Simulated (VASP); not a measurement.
**Cu3Pd under changes of volume**

One of the cells (12.753 Å³/atom); the others are scaled copies at fixed shape and fractional positions:

```
Pd Cu
1.0
     3.72148    0.00000    0.00000
     0.00000    3.72148    0.00000
     0.00000    0.00000    3.68323
Pd Cu
1 3
Direct
  0.00000 0.00000 0.00000
  0.50000 0.50000 0.00000
  0.50000 0.00000 0.50000
  0.00000 0.50000 0.50000
```

```yaml
Program: VASP 6.6.1
Functional: PBE
Potentials_or_basis: VASP PAW PBE potentials, release 64 (Pd, Cu)
Cutoff: 520 eV
k_mesh: 7 × 7 × 7
Occupations: fermi-dirac, width 0.05 eV
Spin: no spin polarisation
```

```tsv
volume (Å³/atom)	energy over the lowest point (meV/atom)	pressure (GPa)
11.752	57.79	17.6
12.003	33.99	12.9
12.253	17.03	8.8
12.753	0.68	1.9
13.003	0.00	-1.0
13.253	?	?
```

What does the run at 13.253 Å³/atom give?

Energy over the lowest point 3.57 meV/atom; pressure -3.6 GPa.

Worked out: A Birch-Murnaghan fit of order 3 (a polynomial in V^(-2/3)) to the other rows has its minimum at 12.91 Å³/atom with B0 = V·E''(V) = 148 GPa and B' = 4.8 at fixed shape and positions, which overstates the stiffness. It gives 3.64 meV/atom at 13.253 Å³/atom, against the run's 3.57, and -dE/dV = -3.6 GPa, against -3.6.

Energies are extrapolated to zero smearing.

Cost: 6 timed runs behind this (PBE equation of state; inputs of 4 atoms) took 50 to 58 s of wall time each (median 54 s), on one MPI rank of Intel Xeon Platinum 8375C (Ice Lake). Launch command: `mpirun -np 1 vasp_std > vasp.out`. The hosts were shared with other jobs, which can slow a run.
